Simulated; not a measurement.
Level of theory: DFT PBE, scalar-relativistic, plane waves, PAW. Settings: cutoff 420 eV, Γ-centred meshes spaced at most about 0.3 Å⁻¹, and about 0.25 Å⁻¹ or finer for metals (2π included), Gaussian smearing. No spin polarisation.

These are static total energies at zero pressure.

**Question.** Order these relaxed structures of MoAs2 by energy, lowest first, with the energy over the lowest of them.
A.

```xyz
3
Lattice="-1.6904 1.6904 4.2821 1.6904 -1.6904 4.2821 1.6904 1.6904 -4.2821" Properties=species:S:1:pos:R:3 pbc="T T T"
Mo    0.0000    0.0000    0.0000
As    0.0000    0.0000    5.6599
As    0.0000    0.0000    2.9044
```

B.

```xyz
3
Lattice="4.2492 0.0000 0.0000 0.0000 4.2492 0.0000 0.0000 0.0000 3.1657" Properties=species:S:1:pos:R:3 pbc="T T T"
Mo    0.0000    0.0000    0.0000
As    0.0000    2.1246    1.5828
As    2.1246    0.0000    1.5828
```

**Answer.** A (0 meV/atom), B (288 meV/atom). Forms: A MoSi2 (C11b) type, I4/mmm; B P4/mmm. Counting As atoms around Mo (those within 1.25 times the shortest such distance or 1.15 times the sum of covalent radii): A has Mo 10; B has Mo 8. Both come from invented guesses. The lowest form computed isn't among them: it has space group C2/m (No. 12), 17.2 Å³/atom, is reached from a cell as deposited in COD and lies 284 meV/atom below the best shown. Even the lowest of the cells shown lies +0.03 eV/atom against the elements.

Cells relaxed within their symmetry can be saddle points. Some candidate types were left out of the draw beforehand, so a known form may be missing.
